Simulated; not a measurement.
Level of theory: DFT PBE, scalar-relativistic, plane waves, PAW. All cells share a 420 eV cutoff and Γ-centred k meshes spaced at most about 0.3 Å⁻¹ (about 0.25 or finer for metals, 2π included). No spin polarisation.

These are static total energies at zero pressure.

Task: Which of these relaxed structures of BW is the lowest in energy?
1.

Space group P-6m2 (No. 187). a = 2.970 Å, b = 2.970 Å, c = 3.018 Å, α = 90.00°, β = 90.00°, γ = 120.00°
```csv
atom,site,symmetry,x,y,z
B,1a,-6m2,0.0000,0.0000,0.0000
W,1f,-6m2,0.6667,0.3333,0.5000
```

2.

Space group P6_3/mmc (No. 194). a = 3.313 Å, b = 3.313 Å, c = 4.718 Å, α = 90.00°, β = 90.00°, γ = 120.00°
| atom | site | symmetry | x | y | z |
| --- | --- | --- | --- | --- | --- |
| B | 2a | -3m. | 0.0000 | 0.0000 | 0.0000 |
| W | 2c | -6m2 | 0.3333 | 0.6667 | 0.2500 |

Result: 2. The other, cell 1, lies 187 meV/atom higher. Forms: cell 2 anti-nickel arsenide type, P6_3/mmc; cell 1 tungsten carbide type, P-6m2. Counting B atoms around W (those within 1.25 times the shortest such distance or 1.15 times the sum of covalent radii): cell 2 has W 6; cell 1 has W 6. Both come from invented guesses. The lowest form computed isn't among them: it has space group I4_1/amd (No. 141), 10.5 Å³/atom, is reached from a cell as deposited in COD and lies 269 meV/atom below the best shown.

These runs have no spin–orbit coupling, which can matter for W. Cells relaxed within their symmetry can be saddle points. Some candidate types were left out of the draw beforehand, so a known form may be missing.
